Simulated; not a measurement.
Crystal: NiO2.

```
Ni O
1.0
     1.40213    0.80952    6.97429
    -1.40213    0.80952    6.97429
     0.00000   -1.61904    6.97429
Ni O
1 2
Cartesian
  0.0000 0.0000 0.0000
  0.0000 0.0000 7.9254
  0.0000 0.0000 12.9975
```

The cell comes from a database or a generator and needn't be the stable form of this composition.

Base run:

- Program: an electronic-structure code
- Functional: LDA
- Potentials or basis: all-electron LAPW, scalar-relativistic
- Cutoff: 438 eV (chosen from the basis error)
- Basis error allowed: 0.002 eV/atom
- k mesh: 11 × 11 × 11
- Occupations: fermi-dirac, width 0.05 eV
- Spin: collinear spin, ferromagnetic start
- Starting moments: [1.0, 0.0, 0.0] μB

Its results: band gap on the k mesh 1.21 eV, indirect (least direct gap 1.47 eV); pressure -7.7 GPa; net moment 0.00 μB per cell; largest force 0.958 eV/Å.

After a change of settings the same cell gave: band gap on the k mesh 1.33 eV, indirect (least direct gap 1.58 eV); pressure 0.9 GPa; net moment 0.00 μB per cell; largest force 0.031 eV/Å. Which change was it?
A. functional from LDA to r2SCAN
B. functional from LDA to PBE
C. functional from LDA to PBEsol

B.

PBE binds less tightly than LDA, so the same cell stands under more pressure.

Caveats: the starting moments weren't kept.

Wall times with 3 atoms in the input: LDA band structure, 2.5 min; PBEsol band structure, 2.6 min; PBE band structure, 2.6 min; r2SCAN band structure, 4.3 min. They ran on 4 threads of Intel Xeon at 2.5 GHz (Skylake/Cascade Lake). The times give a sense of scale, and aren't a controlled comparison. The hosts were shared, and the program was a development build.
